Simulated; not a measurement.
# Si under changes of volume

One of the cells (20.126 Å³/atom); the others are scaled copies at fixed shape and fractional positions:

```xyz
4
Lattice="3.8313 0.0000 0.0000 -1.9157 3.3180 0.0000 0.0000 0.0000 6.3326" Properties=species:S:1:pos:R:3 pbc="T T T"
Si    1.9157    1.1060    5.9336
Si    0.0000    2.2120    2.7673
Si    1.9157    1.1060    3.5653
Si    0.0000    2.2120    0.3990
```

This isn't the form of Si at room conditions, which is diamond.

| Quantity | Value |
| --- | --- |
| Program | unnamed code |
| Functional | r2SCAN |
| Potentials or basis | all-electron LAPW, scalar-relativistic |
| Cutoff | 197 eV (chosen from the basis error) |
| Basis error allowed | 0.002 eV/atom |
| k mesh | 8 × 8 × 4 |
| Occupations | fermi-dirac, width 0.05 eV |
| Spin | no spin polarisation |

```csv
volume (Å³/atom),energy over the lowest point (meV/atom),pressure (GPa),gap on the mesh (eV),largest force (eV/Å)
18.918,25.91,7.1,0.46,0.023
19.321,11.45,4.5,0.51,0.013
19.723,3.01,2.3,0.56,0.004
20.126,0.00,0.2,0.60,0.004
20.528,1.88,-1.6,0.64,0.012
20.931,8.22,-3.3,0.68,0.019
21.333,?,?,?,?
```

Question: What does the run at 21.333 Å³/atom give?

Answer: Energy over the lowest point 18.49 meV/atom; pressure -4.8 GPa; gap on the mesh 0.72 eV; largest force 0.026 eV/Å.

Worked out: A Birch-Murnaghan fit of order 3 (a polynomial in V^(-2/3)) to the other rows has its minimum at 20.17 Å³/atom with B0 = V·E''(V) = 97 GPa and B' = 4.0 at fixed shape and positions, which overstates the stiffness. It gives 18.55 meV/atom at 21.333 Å³/atom, against the run's 18.49, and -dE/dV = -4.9 GPa, against -4.8. A straight line through the other rows of the gap, of slope 2.16 eV per unit of ln V, extrapolates to 0.72 eV, against the run's 0.72.

Energies are extrapolated to zero smearing.

A mesh can miss the band edges.

Run times: 7 timed runs behind this (r2SCAN single point; inputs of 4 atoms) needed 1.9 to 2 s of wall time each (median 2 s), on 2 threads of AMD EPYC 9R45 (Zen 5). Launch command: `dft run input.yaml --threads 2 --pin off --max-ram 6144MiB --backend cpu --events-out ev --progress --plain --runs-dir out`. The hosts were shared, so the times are rough. The program was a development build.
